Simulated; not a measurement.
All cells below were computed with PBE (plane-wave PAW, no spin polarisation, atoms fixed as given).

Task: Which of them gave these results: no gap, pressure -2.2 GPa, largest force 0.00 eV/Å, largest positive Bader charge +0.23 e?
A.
CdAg (420 eV, 10×10×10 mesh on the cell that ran, as a rule the primitive one, fermi-dirac 0.1 eV)
Space group Pm-3m (No. 221). a = 3.423 Å, b = 3.423 Å, c = 3.423 Å, α = 90.00°, β = 90.00°, γ = 90.00°
| atom | site | symmetry | x | y | z |
| --- | --- | --- | --- | --- | --- |
| Ag | 1a | m-3m | 0.0000 | 0.0000 | 0.0000 |
| Cd | 1b | m-3m | 0.5000 | 0.5000 | 0.5000 |
B.
Cs2KYF6 (420 eV, 5×5×5 mesh on the cell that ran, as a rule the primitive one, fermi-dirac 0.1 eV)
```cif
data_structure
_symmetry_space_group_name_H-M 'Fm-3m'
_symmetry_Int_Tables_number 225
_cell_length_a 9.4831
_cell_length_b 9.4831
_cell_length_c 9.4831
_cell_angle_alpha 90.000
_cell_angle_beta 90.000
_cell_angle_gamma 90.000
_cell_volume 852.81
loop_
_atom_site_label
_atom_site_type_symbol
_atom_site_symmetry_multiplicity
_atom_site_Wyckoff_symbol
_atom_site_fract_x
_atom_site_fract_y
_atom_site_fract_z
_atom_site_occupancy
F1 F 24 e 0.22500 0.00000 0.00000 1
K1 K 4 b 0.50000 0.00000 0.00000 1
Y1 Y 4 a 0.00000 0.00000 0.00000 1
Cs1 Cs 8 c 0.25000 0.75000 0.75000 1
```
C.
CaHI (420 eV, 6×6×3 mesh on the cell that ran, as a rule the primitive one, fermi-dirac 0.1 eV)
```cif
data_structure
_symmetry_space_group_name_H-M 'P4/nmm:1'
_symmetry_Int_Tables_number 129
_cell_length_a 4.1105
_cell_length_b 4.1105
_cell_length_c 9.0278
_cell_angle_alpha 90.000
_cell_angle_beta 90.000
_cell_angle_gamma 90.000
_cell_volume 152.54
loop_
_atom_site_label
_atom_site_type_symbol
_atom_site_symmetry_multiplicity
_atom_site_Wyckoff_symbol
_atom_site_fract_x
_atom_site_fract_y
_atom_site_fract_z
_atom_site_occupancy
Ca1 Ca 2 c 0.00000 0.50000 0.16000 1
H1 H 2 a 0.00000 0.00000 0.00000 1
I1 I 2 c 0.00000 0.50000 0.67500 1
```

Result: A. The others gave CaHI: gap 3.38 eV, -1.9 GPa; Cs2KYF6: gap 6.67 eV, 2.6 GPa.

Origins: CdAg, a known structure type with other elements, at an estimated volume; CaHI, a database entry at a rescaled volume; Cs2KYF6, a database entry at a rescaled volume. Caveats for one or more cells: no spin-orbit coupling, which can shift this gap by tenths of an eV.

Cost: 3 timed runs behind this (inputs of 2 to 10 atoms) took 11 s to 1.8 min of wall time each, on one thread of Intel Xeon 6975P-C (Granite Rapids), where recorded. Some hosts were shared, so the times are rough. The program was a development build.
